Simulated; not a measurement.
The system is Rb3Mg.

```
Rb Mg
1.0
    -2.51759    7.28253    3.71123
     2.51759   -7.28253    3.71123
     2.51759    7.28253   -3.71123
Rb Mg
3 1
Direct
  0.65778 0.94915 0.70863
  0.90962 0.40962 0.50000
  0.24052 0.94915 0.29137
  0.35876 0.35876 0.00000
```

The cell comes from a database or a generator and needn't be the stable form of this composition.

| Item | Value |
| --- | --- |
| Program | unnamed code |
| Task | single point |
| Functional | PBE |
| Potentials or basis | built-in PAW |
| Cutoff | 420 eV (not typed: the program's choice for these potentials) |
| k mesh | 7 × 7 × 7 |
| Occupations | fermi-dirac, width 0.05 eV |
| Spin | no spin polarisation |

On this cell: pressure 0.0 GPa; largest force 0.025 eV/Å; band gap on the k mesh none (metal or under the smearing width).

The same run follows on a disturbed copy (atoms moved at random, drawn with an rms of 0.05 Å):

```
CELL_PARAMETERS angstrom
-2.51759 7.28253 3.71123
2.51759 -7.28253 3.71123
2.51759 7.28253 -3.71123
ATOMIC_POSITIONS crystal
Rb 0.66264 0.96531 0.71221
Rb 0.91142 0.40490 0.49843
Rb 0.23826 0.94611 0.29307
Mg 0.36872 0.36900 0.00425
```

**Question.** What changes?

**Answer.** The energy (extrapolated to zero smearing) moves by +1.4 meV/atom; pressure 0.0 GPa; largest force 0.096 eV/Å; band gap on the k mesh none (metal or under the smearing width).

Forces in eV/Å, atoms in the order of the input:
```
Rb  -0.015  0.067 -0.067
Rb   0.005 -0.037  0.035
Rb   0.008 -0.002  0.027
Mg   0.001 -0.028  0.005
```

Stress tensor (GPa, compression positive):
```
 0.00 -0.01 -0.01
-0.01  0.12  0.00
-0.01  0.00  0.01
```

Time and hardware: of two timed runs behind this (PBE single point; inputs of 4 atoms), the shorter needed 43 s of wall time and the longer 81 s, on 2 threads of Intel Xeon at 2.5 GHz (Skylake/Cascade Lake). Launch command: `dft run input.yaml --threads 2 --pin off --max-ram 5120MiB --backend cpu --events-out ev --progress --plain --runs-dir out`. The hosts were shared, and the program was a development build.
